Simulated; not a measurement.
## AlP: from supercell energies to defect levels (P interstitial)

These are results of DFT PBE, scalar-relativistic, plane waves, PAW, not measurements. (420 eV cutoff, 2×2×2 k-mesh, shifted by half a step, Gaussian smearing of 0.01 eV, collinear spin in charge 0, +2 alone)

Host crystal, relaxed:

```
Al P
1.0
     3.88762    0.00000    0.00000
    -1.94381    3.36678    0.00000
     0.00000    0.00000    6.38084
Al P
2 2
Direct
  0.33333 0.66667 0.00005
  0.66667 0.33333 0.50005
  0.33333 0.66667 0.37495
  0.66667 0.33333 0.87495
```

The P interstitial was set at (0.000, 0.000, 0.179) of the host cell, in a supercell of 48 sites (1002 Å³), relaxed at fixed cell in each charge q. In charges +2, +1 some atom moved by up to 1.2 Å, so the relaxed defect can differ in kind from the start: near the site, 3 Al at 2.52 Å, 3 P at 2.57 Å, 3 P at 2.96 Å became 3 P at 2.33 Å, 3 Al at 2.78 Å, 3 Al at 2.94 Å (charge +2); 3 P at 2.38 Å, 3 Al at 2.53 Å (charge +1). The host's Kohn–Sham gap is 1.96 eV and its static dielectric constant 10.5 (mean). For each charge: the supercell's free energy over the neutral one with q electrons exchanged at the valence band top, F(q) − F(0) + qE_v; the image-charge term; and the term that aligns the potential far from the defect with the host's.

```tsv
q	F(q) − F(0) + qE_v (eV)	image charge (eV)	alignment (eV)
+3	-3.770	1.757	0.313
+2	-2.840	0.781	0.301
+1	-1.991	0.195	0.180
0	0.000	0.000	0.000
```

Add the terms and find the levels between neighbouring charges, ε(q/q′) = [A(q′) − A(q)]/(q − q′), with and without the two corrections.

A(q): -1.701 eV for +3, -1.759 eV for +2, -1.617 eV for +1, 0.000 eV for 0.
| level | corrected (eV over E_v) | uncorrected (eV) |
| --- | --- | --- |
| (+3/+2) | -0.06 | 0.93 |
| (+2/+1) | 0.14 | 0.85 |
| (+1/0) | 1.62 | 1.99 |

As a check, a point charge in a simple cubic cell of this volume has q²αe²/(2εL) = 0.195 q² eV (e² = 14.40 eV Å, α = 2.837, L = 10.01 Å); the shape of the real cell and the anisotropy of ε can change it somewhat. The term grows as q², so it pushes donor levels down and acceptor levels up. The program doubts the alignment for q = +1, so levels beside it are uncertain by about that term.

Which of these charges is lowest with the Fermi level at the valence band top, at mid-gap and at the conduction band bottom?

The line A(q) + qE_F that lies lowest gives the charge: +2 at E_F = 0.00 eV, +1 at E_F = 0.98 eV, 0 at E_F = 1.96 eV. (+3/+2) falls outside this Kohn–Sham gap, so the change of charge isn't reached within it; the real gap is usually wider and may hold a localised level, while a level that comes from a carrier in the host's bands only marks the band edge and moves with it. Without the alignment that the program doubts, the level (+2/+1) would lie at -0.04 eV, outside the gap, so these runs don't decide whether the defect changes charge there. Charges beyond those computed could lie lower near the band edges.

The neutral defect forms at 4.27 eV with atoms taken from and returned to the elements. What are the formation energies at those three Fermi levels, and what share of sites would hold the defect at 1200 K with E_F at mid-gap, if the host still stood at that temperature?

E_f = E_f(0) + A(q) + qE_F = 2.51, 3.64, 4.27 eV. In the dilute limit the share is exp(−E_f/k_BT) = exp(−3.638/0.1034) = 5.2×10⁻¹⁶, leaving out degeneracy and vibrational entropy. This is the P-rich limit; a poorer supply of P, or a competing compound of it, raises E_f. The small cell and the narrow Kohn–Sham gap leave errors of tenths of an eV or more, which change the share by orders of magnitude.

Run times: 7 of the runs behind this took 1.9 s to 3.2 min of wall time each (median 85 s), on 1 to 4 threads of Arm Neoverse V2 or Intel Xeon 6975P-C (Granite Rapids), where recorded. For example: PBE single point (48 atoms), 4.6 s on 4 threads; PBE relaxation (4 runs, 49 atoms), 85 s to 3.2 min each on 4 threads. Launch command of the longest: `dft run input.yaml --threads 4 --pin off --max-ram 6144MiB --backend cpu --events-out ev --progress --plain --runs-dir out`. The times give a sense of scale, and aren't a controlled comparison. Some machines were shared, and the program was a development build.
